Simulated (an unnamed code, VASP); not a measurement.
Two plane-wave programs on BeSe

INCAR

```
PREC = Accurate
ENCUT = 520
EDIFF = 1E-7
ISMEAR = 0
SIGMA = 0.1
LREAL = F
LASPH = T
NELM = 100
ALGO = Normal
ISIF = 2
LWAVE = F
LCHARG = T
GGA = PS
LELF = T
LVHAR = T
NBANDS = 11
```

The input KPOINTS:

```
Automatic mesh
0
Gamma
  6 6 6
```

The input POSCAR:

```
BeSe
1.0
    0.0000000000      2.4257535189      2.4257535189
    2.4257535189      0.0000000000      2.4257535189
    2.4257535189      2.4257535189      0.0000000000
Be Se
1 1
Direct
    0.0000000000      0.0000000000      0.0000000000
    0.5000000000      0.5000000000      0.5000000000
```

Input for the unnamed code:

```yaml
crystal:
  lattice:
    - [0.0, 2.4257535189, 2.4257535189]
    - [2.4257535189, 0.0, 2.4257535189]
    - [2.4257535189, 2.4257535189, 0.0]
  atoms:
    - { symbol: Be, position: [0.0, 0.0, 0.0] }
    - { symbol: Se, position: [0.5, 0.5, 0.5] }
basis:
  ecutwfc: 420
kpoints:
  mp_grid: { grid: [6, 6, 6] }
hamiltonian:
  xc: pbesol
scf:
  occupations: { method: gaussian, width: 0.1 }
output:
  forces: true
  stress: true
  eigenvalues: true
```

Alike in both runs: task single point; functional PBEsol; k mesh 6 × 6 × 6; occupations gaussian, width 0.1 eV; no spin polarisation.

|  | VASP | unnamed code |
| --- | --- | --- |
| version | VASP 6.6.1 | unnamed code |
| potentials or method | VASP PAW PBE potentials, release 64 (Be, Se) | scalar-relativistic, plane waves, PAW |
| plane-wave cutoff (eV) | 520 | 420 |
| valence electrons in the cell | 8 | 18 |

|  | VASP | unnamed code | unnamed code less VASP |
| --- | --- | --- | --- |
| gap on the k mesh at the Fermi level (eV) | none | none | - |
| pressure (GPa) | 1.7 | 1.4 | -0.30 |

A gap of «none» marks a metal or a gap that the smearing closes. The functional is the same, so the differences come from potentials, cutoffs and numerics. The two sets of potentials don't hold the same shells in valence.

Caveats: the k mesh is coarse (spacing up to 0.37 Å⁻¹), so the values aren't converged; the PAW data sets were made with another functional, which shifts forces and pressure a little (VASP).

How long it took:

|  | unnamed code | VASP |
| --- | --- | --- |
| wall time | 1.6 s | not given |
| run on | 1 thread | 1 core |
| processor | not recorded | Intel Xeon Platinum 8488C (Sapphire Rapids) |
| launch command | `dft run input.yaml --threads 1 --pin off --max-ram 1331MiB --backend cpu --events-out ev --progress --plain --runs-dir out` | `mpirun -np 1 vasp_std > vasp.out` |

Each run was timed once on a shared host, so it is rough. A time includes anything else that the run computed. The unnamed code was a development build.
